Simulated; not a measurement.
BaO: the effect of functional

BaO:

```
Ba O
1.0
     0.00000    2.69386    2.69386
     2.69386    0.00000    2.69386
     2.69386    2.69386    0.00000
Ba O
1 1
Direct
  0.00000 0.00000 0.00000
  0.50000 0.50000 0.50000
```

The cell isn't the ideal one: volume scaled by 0.94.

Alike in all runs:

| Quantity | Value |
| --- | --- |
| Program | unnamed code |
| Task | single point |
| Potentials or basis | all-electron LAPW, scalar-relativistic |
| Basis error allowed | 0.001 eV/atom |
| k mesh | 8 × 8 × 8 |
| Occupations | fermi-dirac, width 0.05 eV |
| Spin | no spin polarisation |

One run gave: gap on the mesh 1.60 eV; pressure 5.0 GPa. Which functional did it use?
A. LDA
B. PBEsol
C. r2SCAN

B.

```csv
functional,cutoff,gap on the mesh (eV),pressure (GPa)
LDA,207 eV (chosen from the basis error),1.57,2.4
PBEsol,207 eV (chosen from the basis error),1.60,5.0
r2SCAN,208 eV (chosen from the basis error),2.05,7.9
```

Caveats: spin-orbit coupling is left out, which moves the levels of the heavy elements.

A k mesh can miss the band edges.

Wall-clock times with 2 atoms in the input: LDA single point, 3 s; PBEsol single point, 3.3 s; r2SCAN single point, 4.5 s. They ran on one thread of Intel Xeon 6975P-C (Granite Rapids). The times give a sense of scale, and aren't a controlled comparison. The hosts were shared with other jobs. The program was a development build.
